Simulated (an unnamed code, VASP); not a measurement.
CuCl in VASP and in the unnamed code

File INCAR:

```
SYSTEM = CuCl
PREC = Accurate
ENCUT = 520
EDIFF = 1E-6
ISMEAR = 0
SIGMA = 0.03
LREAL = .False.
LASPH = .True.
NELM = 60
ALGO = Fast
ISIF = 2
LWAVE = .False.
LCHARG = .False.
GGA = PS
NBANDS = 16
```

KPOINTS

```
regular mesh
0
Gamma
  12 12 12
  0 0 0
```

The input POSCAR:

```
CuCl
1.0
    0.0000000000      2.5558980000      2.6070159600
    2.5558980000      0.0000000000      2.6070159600
    2.5558980000      2.5558980000      0.0000000000
Cu Cl
1 1
Direct
    0.0000000000      0.0000000000      0.0000000000
    0.5000000000      0.5000000000      0.5000000000
```

Input for the unnamed code:

```yaml
crystal:
  lattice:
    - [0.0, 2.555898, 2.60701596]
    - [2.555898, 0.0, 2.60701596]
    - [2.555898, 2.555898, 0.0]
  atoms:
    - { symbol: Cu, position: [0.0, 0.0, 0.0] }
    - { symbol: Cl, position: [0.5, 0.5, 0.5] }
basis:
  ecutwfc: 420
kpoints:
  mp_grid: { grid: [12, 12, 12] }
hamiltonian:
  xc: pbesol
scf:
  occupations: { method: gaussian, width: 0.03 }
output:
  forces: true
  stress: true
  eigenvalues: true
```

Change from the starting cell: strain +0.0200 x Voigt [0, 0, 1, 0, 0, 0], atoms carried along.

Alike in both runs: task single point; functional PBEsol; k mesh 12 × 12 × 12; occupations gaussian, width 0.03 eV; no spin polarisation.

|  | VASP | unnamed code |
| --- | --- | --- |
| version | VASP 6.6.1 | unnamed code |
| potentials or method | VASP PAW PBE potentials, release 64 (Cu, Cl) | scalar-relativistic, plane waves, PAW |
| plane-wave cutoff (eV) | 520 | 420 |
| valence electrons in the cell | 18 | 26 |

|  | VASP | unnamed code | unnamed code less VASP |
| --- | --- | --- | --- |
| gap on the k mesh at the Fermi level (eV) | 0.09 | 0.10 | +0.008 |
| least direct gap on the mesh (eV) | 1.68 | 1.67 | -0.005 |
| pressure (GPa) | -4.9 | -5.1 | -0.18 |
| largest component of the traceless stress (GPa) | 0.12 | 0.13 | +0.015 |

The two sets of potentials don't hold the same shells in valence.

Caveats: the PAW data sets were made with another functional, which shifts forces and pressure a little (VASP). A k mesh can miss the band edges.
